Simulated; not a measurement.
Relaxed (001) slab cut from Hf$_{2}$S (space group P6_3/mmc (No. 194)); the slab's formula is Hf2S, its outer planes Hf (top) and Hf (bottom):

```
CELL_PARAMETERS angstrom
3.38818 0.00000 0.00000
-1.69409 2.93425 0.00000
0.00000 0.00000 30.33229
ATOMIC_POSITIONS crystal
Hf 0.33333 0.66667 0.24900
S 0.00000 0.00000 0.30557
Hf 0.33333 0.66667 0.36305
Hf 0.66667 0.33333 0.44199
S 0.00000 0.00000 0.50000
Hf 0.66667 0.33333 0.55801
Hf 0.33333 0.66667 0.63695
S 0.00000 0.00000 0.69443
Hf 0.33333 0.66667 0.75100
```

Level of theory: DFT PBE, scalar-relativistic, plane waves, PAW. Settings: cutoff 420 eV, Γ-centred mesh 12×12×1 on the computed 9-atom cell, Gaussian smearing of 0.10 eV; no spin polarisation. The cell repeats along c with a dipole correction in the vacuum.

The potential is the smooth part; its values at the atoms depend on the PAW datasets.

Q: How does the plane-averaged electrostatic potential energy of an electron run along c, counted from the Fermi level?

A:
```json
{"z (Å)": "2.81", "V (eV)": "4.36"}
{"z (Å)": "3.09", "V (eV)": "4.36"}
{"z (Å)": "3.37", "V (eV)": "4.36"}
{"z (Å)": "3.65", "V (eV)": "4.35"}
{"z (Å)": "3.93", "V (eV)": "4.34"}
{"z (Å)": "4.21", "V (eV)": "4.32"}
{"z (Å)": "4.49", "V (eV)": "4.29"}
{"z (Å)": "4.77", "V (eV)": "4.23"}
{"z (Å)": "5.06", "V (eV)": "4.11"}
{"z (Å)": "5.34", "V (eV)": "3.90"}
{"z (Å)": "5.62", "V (eV)": "3.52"}
{"z (Å)": "5.90", "V (eV)": "2.83"}
{"z (Å)": "6.18", "V (eV)": "1.65"}
{"z (Å)": "6.46", "V (eV)": "-0.35"}
{"z (Å)": "6.74", "V (eV)": "-3.86"}
{"z (Å)": "7.02", "V (eV)": "-8.42"}
{"z (Å)": "7.30", "V (eV)": "-11.34"}
{"z (Å)": "7.58", "V (eV)": "-12.11"}
{"z (Å)": "7.86", "V (eV)": "-11.23"}
{"z (Å)": "8.14", "V (eV)": "-8.34"}
{"z (Å)": "8.43", "V (eV)": "-5.34"}
{"z (Å)": "8.71", "V (eV)": "-6.08"}
{"z (Å)": "8.99", "V (eV)": "-7.70"}
{"z (Å)": "9.27", "V (eV)": "-8.05"}
{"z (Å)": "9.55", "V (eV)": "-7.69"}
{"z (Å)": "9.83", "V (eV)": "-5.99"}
{"z (Å)": "10.11", "V (eV)": "-5.05"}
{"z (Å)": "10.39", "V (eV)": "-7.98"}
{"z (Å)": "10.67", "V (eV)": "-11.07"}
{"z (Å)": "10.95", "V (eV)": "-12.06"}
{"z (Å)": "11.23", "V (eV)": "-11.27"}
{"z (Å)": "11.52", "V (eV)": "-8.41"}
{"z (Å)": "11.80", "V (eV)": "-3.93"}
{"z (Å)": "12.08", "V (eV)": "-1.05"}
{"z (Å)": "12.36", "V (eV)": "-1.13"}
{"z (Å)": "12.64", "V (eV)": "-4.17"}
{"z (Å)": "12.92", "V (eV)": "-8.63"}
{"z (Å)": "13.20", "V (eV)": "-11.36"}
{"z (Å)": "13.48", "V (eV)": "-12.07"}
{"z (Å)": "13.76", "V (eV)": "-11.00"}
{"z (Å)": "14.04", "V (eV)": "-7.82"}
{"z (Å)": "14.32", "V (eV)": "-4.95"}
{"z (Å)": "14.60", "V (eV)": "-5.99"}
{"z (Å)": "14.89", "V (eV)": "-7.73"}
{"z (Å)": "15.17", "V (eV)": "-8.11"}
{"z (Å)": "15.45", "V (eV)": "-7.73"}
{"z (Å)": "15.73", "V (eV)": "-5.99"}
{"z (Å)": "16.01", "V (eV)": "-4.95"}
{"z (Å)": "16.29", "V (eV)": "-7.82"}
{"z (Å)": "16.57", "V (eV)": "-11.00"}
{"z (Å)": "16.85", "V (eV)": "-12.07"}
{"z (Å)": "17.13", "V (eV)": "-11.36"}
{"z (Å)": "17.41", "V (eV)": "-8.63"}
{"z (Å)": "17.69", "V (eV)": "-4.17"}
{"z (Å)": "17.97", "V (eV)": "-1.13"}
{"z (Å)": "18.26", "V (eV)": "-1.05"}
{"z (Å)": "18.54", "V (eV)": "-3.93"}
{"z (Å)": "18.82", "V (eV)": "-8.41"}
{"z (Å)": "19.10", "V (eV)": "-11.27"}
{"z (Å)": "19.38", "V (eV)": "-12.06"}
{"z (Å)": "19.66", "V (eV)": "-11.07"}
{"z (Å)": "19.94", "V (eV)": "-7.98"}
{"z (Å)": "20.22", "V (eV)": "-5.05"}
{"z (Å)": "20.50", "V (eV)": "-5.99"}
{"z (Å)": "20.78", "V (eV)": "-7.69"}
{"z (Å)": "21.06", "V (eV)": "-8.05"}
{"z (Å)": "21.34", "V (eV)": "-7.70"}
{"z (Å)": "21.63", "V (eV)": "-6.08"}
{"z (Å)": "21.91", "V (eV)": "-5.34"}
{"z (Å)": "22.19", "V (eV)": "-8.34"}
{"z (Å)": "22.47", "V (eV)": "-11.23"}
{"z (Å)": "22.75", "V (eV)": "-12.11"}
{"z (Å)": "23.03", "V (eV)": "-11.34"}
{"z (Å)": "23.31", "V (eV)": "-8.42"}
{"z (Å)": "23.59", "V (eV)": "-3.86"}
{"z (Å)": "23.87", "V (eV)": "-0.35"}
{"z (Å)": "24.15", "V (eV)": "1.65"}
{"z (Å)": "24.43", "V (eV)": "2.83"}
{"z (Å)": "24.72", "V (eV)": "3.52"}
{"z (Å)": "25.00", "V (eV)": "3.90"}
{"z (Å)": "25.28", "V (eV)": "4.11"}
{"z (Å)": "25.56", "V (eV)": "4.23"}
{"z (Å)": "25.84", "V (eV)": "4.29"}
{"z (Å)": "26.12", "V (eV)": "4.32"}
{"z (Å)": "26.40", "V (eV)": "4.34"}
{"z (Å)": "26.68", "V (eV)": "4.35"}
{"z (Å)": "26.96", "V (eV)": "4.36"}
{"z (Å)": "27.24", "V (eV)": "4.36"}
{"z (Å)": "27.52", "V (eV)": "4.36"}
```

The vacuum level lies 4.36 eV above the Fermi level.

Spin-orbit coupling is left out, which matters for the bands of heavy elements.

Cost: 1 run of about 5 core-minutes, on Arm Neoverse V2 (shared hosts).